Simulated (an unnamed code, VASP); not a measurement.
**ZrB in VASP and in the unnamed code**

```
CELL_PARAMETERS angstrom
0.00000 2.45205 2.45205
2.45205 0.00000 2.45205
2.45205 2.45205 0.00000
ATOMIC_POSITIONS crystal
Zr 0.00000 0.00000 0.00000
B 0.50000 0.50000 0.50000
```

Alike in both runs: task relaxation of cell and atoms; functional PBE; k mesh 14 × 14 × 14; occupations fermi-dirac, width 0.15 eV; no spin polarisation.

```csv
,VASP,unnamed code
version,VASP 6.6.1,unnamed code
potentials or method,"VASP PAW PBE potentials, release 64 (Zr_sv, B)","scalar-relativistic, plane waves, PAW"
plane-wave cutoff (eV),600,420
valence electrons in the cell,15,15
```

|  | VASP | unnamed code | unnamed code less VASP |
| --- | --- | --- | --- |
| gap on the k mesh at the Fermi level, each at its own relaxed structure (eV) | none | none | - |
| relaxed volume (Å³/atom) | 14.77 | 14.76 | -0.010 |
| relaxed cell length with the largest relative difference (Å) | 3.470 | 3.469 | -0.0008 |

A gap of «none» marks a metal or a gap that the smearing closes.

Cost of the runs:

|  | VASP | unnamed code |
| --- | --- | --- |
| wall time | not given | 7.9 s |
| run on | 1 core | 1 thread |
| processor | AMD EPYC 9R45 (Zen 5) | Intel Xeon Platinum 8488C (Sapphire Rapids) |
| launch command | `mpirun -np 1 vasp_std > vasp.out` | `dft run input.yaml --threads 1 --pin off --max-ram 3072MiB --backend cpu --events-out ev --progress --plain --runs-dir out` |

Each run was timed once on a host shared with other jobs, which can slow it. The unnamed code's time covers its whole relaxation, of 4 steps. The unnamed code was a development build.
